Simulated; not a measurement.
Al$_{3}$GaN$_{4}$: consecutive steps of a trajectory

Method: DFT PBE, scalar-relativistic, plane waves, PAW. Cutoff 420 eV, shifted (0.5, 0.5, 0.5 steps) 2×2×2 k-points, Fermi–Dirac smearing of 0.02 eV. The mesh is coarse. No spin polarisation.

16 atoms, starting at 1.00 times the perfect crystal's volume (space group P-43m, the cell as given, not relaxed at this level); Nosé–Hoover thermostat at 200 K, fixed cell; 30 steps of 8 fs. The run is short and not equilibrated. The time step is too long for these atoms, so the motion is inaccurate.

Positions in Å, velocities in 0.01 Å/fs, forces in eV/Å; dE is the potential energy from the first frame shown.

```xyz
16
Lattice="-4.4014 4.4014 0.0000 0.0000 4.4014 -4.4014 -4.4014 0.0000 -4.4014" Properties=species:S:1:pos:R:3:v100:R:3:forces:R:3 pbc="T T T" time_fs=80.00 dE_eV=0.0000 T_K=95
Al   -2.1691    2.1941    0.0015    0.1477   -0.0976    0.1459   -0.9556    0.2287    0.2622
Al   -2.1896    2.1929   -4.4079   -0.2615    0.0062   -0.2955    0.1589   -0.2521    0.2525
Al   -2.2033    4.3892   -2.2300   -0.0262   -0.2070    0.0761    0.0769   -0.4130    0.1176
Al   -2.1857    0.0243   -2.2513   -0.0294    0.2002   -0.0450   -0.5586   -1.3259    1.0039
Al   -0.0324    2.1786   -2.1607    0.0702   -0.3722    0.0222    0.8035    0.4020   -0.5935
Al   -4.4469    2.2169   -2.1553   -0.2614    0.2891   -0.1021    1.2048   -0.5879   -0.4914
Ga   -4.4044    4.3884   -4.3844    0.0787    0.1312   -0.0263    0.5126    0.4112   -0.5006
Ga    0.0026    0.0488   -0.0212    0.0940    0.0161    0.0469    0.2358   -0.9619    0.4723
N    -5.4795    3.2796   -3.2775   -0.0432    0.0604    0.1067   -0.9815   -0.2849    0.1274
N    -1.0811    3.2522   -3.3074    0.2976   -0.0232   -0.2100   -0.5578    0.3168    0.4660
N    -5.5301    5.4983   -5.5485   -0.0061   -0.1115   -0.4151   -0.1761    0.0232    0.3071
N    -1.1573    1.0934   -1.1227   -0.4482    0.2899   -0.0063    0.0964    0.5342   -0.1531
N    -3.2877    3.2316   -5.4679   -0.1759   -0.1331    0.4098    0.1434    0.6598   -1.1912
N    -3.2953    3.2765   -1.1153   -0.1626   -0.0077    0.0176    0.5727   -0.0315   -0.1689
N    -3.2832    5.5255   -3.2675    0.2394   -0.0431    0.1059    0.1260    0.2025   -0.0331
N    -3.2488    1.0893   -3.2827    0.1341   -0.4159    0.2713   -0.7014    1.0789    0.1228
16
Lattice="-4.4014 4.4014 0.0000 0.0000 4.4014 -4.4014 -4.4014 0.0000 -4.4014" Properties=species:S:1:pos:R:3:v100:R:3:forces:R:3 pbc="T T T" time_fs=88.00 dE_eV=0.0456 T_K=85
Al   -2.1680    2.1889    0.0163   -0.1465    0.0099    0.2041   -1.1015    0.5312    0.1112
Al   -2.2090    2.1906   -4.4289   -0.1526   -0.0883   -0.1585    0.6415   -0.4009    0.7490
Al   -2.2045    4.3677   -2.2224    0.0286   -0.3274    0.0797    0.3061   -0.3771   -0.1072
Al   -2.1944    0.0254   -2.2435   -0.1779   -0.1754    0.2652   -0.4596   -1.3024    1.1432
Al   -0.0175    2.1530   -2.1657    0.2451   -0.1971   -0.1472    0.3889    0.8764   -0.5788
Al   -4.4543    2.2336   -2.1692    0.0872    0.0801   -0.2058    1.2489   -0.9089   -0.2042
Ga   -4.3958    4.4009   -4.3887    0.1149    0.1748   -0.0734    0.0942    0.3002   -0.3242
Ga    0.0112    0.0459   -0.0153    0.1018   -0.0773    0.0891   -0.1419   -0.7104    0.2564
N    -5.5046    3.2782   -3.2660   -0.4689    0.0250    0.0953   -0.5380    0.1522   -0.1789
N    -1.0693    3.2573   -3.3142   -0.0591    0.0336    0.0205   -0.7487   -0.1109    0.3797
N    -5.5345    5.4897   -5.5754   -0.0880   -0.0434   -0.1308   -0.1165    0.2317    0.7518
N    -1.1915    1.1287   -1.1266   -0.1923    0.3893   -0.0657    0.8640   -0.2074   -0.0589
N    -3.2988    3.2353   -5.4609   -0.1088    0.2061   -0.2813    0.1143    0.5675   -1.3237
N    -3.2958    3.2751   -1.1176    0.1134   -0.0287   -0.0464    0.4313   -0.0430   -0.0619
N    -3.2610    5.5264   -3.2597    0.2213   -0.0094    0.0784   -0.2146   -0.0774   -0.0760
N    -3.2533    1.0794   -3.2580   -0.2727    0.2872    0.1798   -0.7681    1.4793   -0.4775
16
Lattice="-4.4014 4.4014 0.0000 0.0000 4.4014 -4.4014 -4.4014 0.0000 -4.4014" Properties=species:S:1:pos:R:3:v100:R:3:forces:R:3 pbc="T T T" time_fs=96.00 dE_eV=-0.1794 T_K=182
Al   -2.1925    2.1957    0.0341   -0.3753    0.1293    0.1690   -0.4489    0.2901   -0.3924
Al   -2.2141    2.1788   -4.4332   -0.0069   -0.1363    0.0178    0.3928    0.0871    0.4972
Al   -2.1987    4.3368   -2.2172    0.1305   -0.3584    0.0526    0.3916    0.2256   -0.0948
Al   -2.2141   -0.0037   -2.2089   -0.3149   -0.3560    0.4956   -0.4517    0.0901    0.3955
Al    0.0068    2.1471   -2.1842    0.2632    0.0480   -0.2831   -0.3108    0.8518   -0.3302
Al   -4.4329    2.2297   -2.1882    0.3186   -0.1268   -0.2392    0.3310   -0.5335    0.0133
Ga   -4.3860    4.4164   -4.3961    0.1024    0.1935   -0.0995   -0.3736   -0.0532   -0.1063
Ga    0.0189    0.0365   -0.0069    0.0700   -0.1417    0.1085   -0.4756   -0.4000    0.0462
N    -5.5545    3.2836   -3.2622   -0.5061    0.1413    0.0082    0.4513    0.2621   -0.1425
N    -1.0906    3.2576   -3.3042   -0.3455   -0.0801    0.1099   -0.2711   -0.2997   -0.0615
N    -5.5442    5.4913   -5.5694   -0.0988    0.1021    0.2280    0.0865    0.2938    0.5458
N    -1.1881    1.1557   -1.1332    0.2580    0.1719   -0.0558    0.7675   -0.6095    0.1010
N    -3.3051    3.2645   -5.5129    0.0057    0.3728   -0.7303    0.3064    0.0090   -0.2561
N    -3.2771    3.2719   -1.1227    0.1938   -0.0552   -0.0114   -0.1546   -0.0488    0.1920
N    -3.2478    5.5240   -3.2550    0.0721   -0.1515    0.0346   -0.3413   -0.4307   -0.0887
N    -3.2924    1.1353   -3.2539   -0.4666    0.7824   -0.0376    0.1006    0.2656   -0.3185
16
Lattice="-4.4014 4.4014 0.0000 0.0000 4.4014 -4.4014 -4.4014 0.0000 -4.4014" Properties=species:S:1:pos:R:3:v100:R:3:forces:R:3 pbc="T T T" time_fs=104.00 dE_eV=-0.0257 T_K=126
Al   -2.2281    2.2095    0.0433   -0.3634    0.1445    0.0264    0.5958   -0.2070   -0.6213
Al   -2.2101    2.1688   -4.4261    0.0462   -0.0524    0.0992   -0.0249    0.5154    0.0617
Al   -2.1836    4.3104   -2.2140    0.2118   -0.2018    0.0695    0.1471    0.9176    0.2025
Al   -2.2448   -0.0316   -2.1642   -0.2850   -0.1174    0.4444    0.7129    1.6195   -0.8342
Al    0.0245    2.1607   -2.2109    0.1131    0.2180   -0.3296   -0.7712    0.3145    0.0579
Al   -4.4033    2.2133   -2.2075    0.2297   -0.1459   -0.1711   -1.0000    0.4236    0.4981
Ga   -4.3794    4.4318   -4.4047    0.0446    0.1660   -0.1037   -0.7041   -0.5242    0.0766
Ga    0.0224    0.0232    0.0021    0.0097   -0.1699    0.1061   -0.6313   -0.0392   -0.1366
N    -5.5855    3.3008   -3.2647   -0.1403    0.2378   -0.0388    0.9057    0.0712   -0.0269
N    -1.1245    3.2445   -3.2966   -0.2985   -0.2115   -0.0067    0.4704   -0.1643   -0.3665
N    -5.5503    5.5061   -5.5389   -0.0018    0.1949    0.3296    0.2702    0.0300   -0.2017
N    -1.1503    1.1562   -1.1355    0.4906   -0.1287    0.0559    0.0435   -0.4841    0.3045
N    -3.2979    3.2949   -5.5777    0.0135    0.1532   -0.4751   -0.2791   -0.8297    1.2364
N    -3.2648    3.2663   -1.1194    0.0099   -0.0756    0.1044   -0.5221   -0.0195    0.2243
N    -3.2495    5.5022   -3.2541   -0.0502   -0.3626   -0.0130   -0.1041   -0.3128   -0.0849
N    -3.3280    1.2045   -3.2640   -0.2017    0.5104   -0.2361    0.8910   -1.3108   -0.3900
16
Lattice="-4.4014 4.4014 0.0000 0.0000 4.4014 -4.4014 -4.4014 0.0000 -4.4014" Properties=species:S:1:pos:R:3:v100:R:3:forces:R:3 pbc="T T T" time_fs=112.00 dE_eV=0.1048 T_K=74
Al   -2.2506    2.2189    0.0384   -0.0964    0.0391   -0.0984    1.3078   -0.5450   -0.2458
Al   -2.2067    2.1704   -4.4174    0.0021    0.0938    0.0561   -0.2873    0.5041   -0.3753
Al   -2.1648    4.3046   -2.2061    0.2021    0.0701    0.1519   -0.2477    0.9944    0.3555
Al   -2.2597   -0.0225   -2.1378    0.0136    0.3527    0.1332    1.3963    1.6490   -1.3879
Al    0.0249    2.1819   -2.2369   -0.0930    0.1980   -0.2616   -0.6714   -0.4875    0.4639
Al   -4.3962    2.2064   -2.2156   -0.0885    0.0184   -0.0425   -1.2361    0.7351    0.4177
Ga   -4.3789    4.4429   -4.4127   -0.0386    0.0895   -0.0889   -0.8004   -0.9098    0.2305
Ga    0.0204    0.0093    0.0101   -0.0565   -0.1661    0.0858   -0.5567    0.1757   -0.2700
N    -5.5769    3.3217   -3.2684    0.2432    0.1981   -0.0357    0.4820   -0.2330    0.0415
N    -1.1383    3.2237   -3.3052    0.0165   -0.1840   -0.1313    0.6848    0.2805   -0.0800
N    -5.5445    5.5225   -5.5167    0.1452    0.1455    0.0571    0.2577   -0.2236   -0.8032
N    -1.1096    1.1351   -1.1243    0.3361   -0.2619    0.1947   -0.6381    0.0168    0.1890
N    -3.3029    3.2890   -5.5889   -0.1622   -0.2857    0.2433   -0.3524   -0.7581    1.3808
N    -3.2755    3.2598   -1.1060   -0.2113   -0.0692    0.1276   -0.2728    0.0486   -0.1497
N    -3.2559    5.4659   -3.2570   -0.0129   -0.3571   -0.0354    0.2423    0.3624    0.0056
N    -3.3247    1.2169   -3.2917    0.2348   -0.2916   -0.2867    0.6921   -1.6097    0.2275
16
Lattice="-4.4014 4.4014 0.0000 0.0000 4.4014 -4.4014 -4.4014 0.0000 -4.4014" Properties=species:S:1:pos:R:3:v100:R:3:forces:R:3 pbc="T T T" time_fs=120.00 dE_eV=-0.0618 T_K=148
Al   -2.2435    2.2158    0.0276    0.2622   -0.1066   -0.1184    1.1874   -0.4689    0.1224
Al   -2.2098    2.1838   -4.4171   -0.0777    0.1772   -0.0611   -0.2649    0.0585   -0.4439
Al   -2.1513    4.3216   -2.1897    0.0950    0.2877    0.2173   -0.5235    0.4997    0.0743
Al   -2.2426    0.0249   -2.1429    0.2997    0.5901   -0.1720    0.5804   -0.0609   -0.7429
Al    0.0097    2.1924   -2.2528   -0.2008   -0.0031   -0.0781   -0.0602   -0.9338    0.8452
Al   -4.4175    2.2163   -2.2143   -0.3059    0.1603   -0.0150   -0.2545    0.2433   -0.2208
Ga   -4.3856    4.4461   -4.4189   -0.1136   -0.0130   -0.0596   -0.5235   -0.9578    0.3283
Ga    0.0134   -0.0034    0.0158   -0.1052   -0.1500    0.0546   -0.2906    0.1788   -0.3213
N    -5.5466    3.3325   -3.2704    0.3243    0.0382   -0.0096   -0.2099   -0.3571    0.0549
N    -1.1219    3.2151   -3.3176    0.2429    0.0413   -0.0562    0.1267    0.5429    0.3598
N    -5.5271    5.5294   -5.5298    0.1999    0.0413   -0.3164   -0.0729   -0.1621   -0.5427
N    -1.0965    1.1143   -1.1043   -0.0474   -0.1129    0.2203   -0.7657    0.5388   -0.1126
N    -3.3238    3.2492   -5.5388   -0.1298   -0.3879    0.6265    0.4815    0.4140   -0.0241
N    -3.2986    3.2552   -1.0990   -0.1962   -0.0549   -0.0278    0.3438    0.0081   -0.4184
N    -3.2516    5.4450   -3.2598    0.1257   -0.0201   -0.0166    0.2563    0.8761    0.0644
N    -3.2904    1.1579   -3.3099    0.4298   -0.8632    0.0424   -0.0104   -0.4194    0.9772
16
Lattice="-4.4014 4.4014 0.0000 0.0000 4.4014 -4.4014 -4.4014 0.0000 -4.4014" Properties=species:S:1:pos:R:3:v100:R:3:forces:R:3 pbc="T T T" time_fs=128.00 dE_eV=-0.0156 T_K=135
Al   -2.2087    2.2018    0.0194    0.4787   -0.1678   -0.0677    0.2756    0.0602    0.2453
Al   -2.2191    2.1988   -4.4271   -0.1024    0.1148   -0.0971    0.1046   -0.5151    0.2031
Al   -2.1496    4.3506   -2.1713   -0.0792    0.3475    0.1709   -0.6962   -0.1248   -0.4259
Al   -2.2118    0.0719   -2.1653    0.3994    0.3575   -0.2707    0.0687   -1.6303    0.0827
Al   -0.0072    2.1814   -2.2494   -0.1316   -0.2148    0.1787    0.5665   -0.5317    0.9440
Al   -4.4451    2.2320   -2.2180   -0.2275    0.1612   -0.0944    0.8398   -0.2586   -0.3265
Ga   -4.3971    4.4408   -4.4222   -0.1449   -0.1001   -0.0227    0.0022   -0.5966    0.3516
Ga    0.0036   -0.0147    0.0188   -0.1169   -0.1350    0.0183    0.1191    0.1425   -0.3477
N    -5.5250    3.3278   -3.2700    0.1184   -0.0905   -0.0182   -0.5534   -0.1082   -0.0851
N    -1.0995    3.2304   -3.3142    0.1214    0.2431    0.1650   -0.5806    0.1796    0.4395
N    -5.5126    5.5291   -5.5673    0.0854    0.0132   -0.3641   -0.3526    0.0584    0.3939
N    -1.1172    1.1170   -1.0890   -0.2771    0.1759    0.1171   -0.0566    0.5076   -0.2740
N    -3.3237    3.2270   -5.4887    0.1121   -0.0333    0.3328    0.3972    0.8884   -1.0765
N    -3.3069    3.2510   -1.1105    0.0755   -0.0433   -0.2150    0.6469    0.0377   -0.2523
N    -3.2358    5.4627   -3.2597    0.1559    0.4088   -0.0035   -0.1566    0.6671   -0.0161
N    -3.2559    1.0789   -3.2849    0.2617   -0.6566    0.3552   -0.6245    1.2236    0.1439
```

Task: What is the next frame?

Result:
```xyz
16
Lattice="-4.4014 4.4014 0.0000 0.0000 4.4014 -4.4014 -4.4014 0.0000 -4.4014" Properties=species:S:1:pos:R:3:v100:R:3:forces:R:3 pbc="T T T" time_fs=136.00 dE_eV=0.0715 T_K=110
Al   -2.1669    2.1890    0.0168    0.4028   -0.0667    0.0043   -0.8619    0.6613    0.2619
Al   -2.2262    2.2021   -4.4326   -0.0356   -0.0322    0.0246    0.3715   -0.5180    0.6522
Al   -2.1640    4.3772   -2.1624   -0.2678    0.2762   -0.0012   -0.6004   -0.4130   -0.7880
Al   -2.1788    0.0821   -2.1862    0.3629   -0.1580   -0.1791   -0.3714   -1.9872    0.5862
Al   -0.0114    2.1580   -2.2242    0.0437   -0.2288    0.3832    0.6652    0.4620    0.4509
Al   -4.4539    2.2421   -2.2294    0.0860    0.0400   -0.1383    1.3609   -0.6020    0.0337
Ga   -4.4088    4.4301   -4.4225   -0.1225   -0.1400    0.0080    0.4467   -0.0845    0.2068
Ga   -0.0053   -0.0250    0.0187   -0.0873   -0.1278   -0.0139    0.4481    0.0303   -0.2352
N    -5.5277    3.3181   -3.2733   -0.1117   -0.0688   -0.0859   -0.2822    0.1921   -0.1572
N    -1.1025    3.2539   -3.2912   -0.2110    0.2081    0.3512   -0.6230   -0.3211    0.2195
N    -5.5134    5.5315   -5.5880   -0.0928    0.1043    0.0088   -0.2941    0.2684    0.9712
N    -1.1408    1.1424   -1.0856   -0.0757    0.2503   -0.0667    0.7992   -0.2516   -0.3948
N    -3.3059    3.2439   -5.4855    0.2664    0.3997   -0.2571    0.1508    0.6714   -1.0671
N    -3.2866    3.2483   -1.1334    0.3262    0.0147   -0.2420    0.2501    0.1737    0.1691
N    -3.2266    5.5104   -3.2603   -0.0274    0.5820   -0.0306   -0.5130   -0.0709   -0.0809
N    -3.2485    1.0528   -3.2531   -0.1702    0.1689    0.1714   -0.9465    1.7889   -0.8282
```

Wall-clock times with 16 atoms in the input: PBE single point, 1.8 s; PBE dynamics run, 40 s. They ran on 4 threads (processor not recorded). Launch command: `dft run input.yaml --threads 4 --pin off --max-ram 5120MiB --backend cpu --events-out ev --progress --plain --runs-dir out`. The times give a sense of scale, and aren't a controlled comparison. The program was a development build.
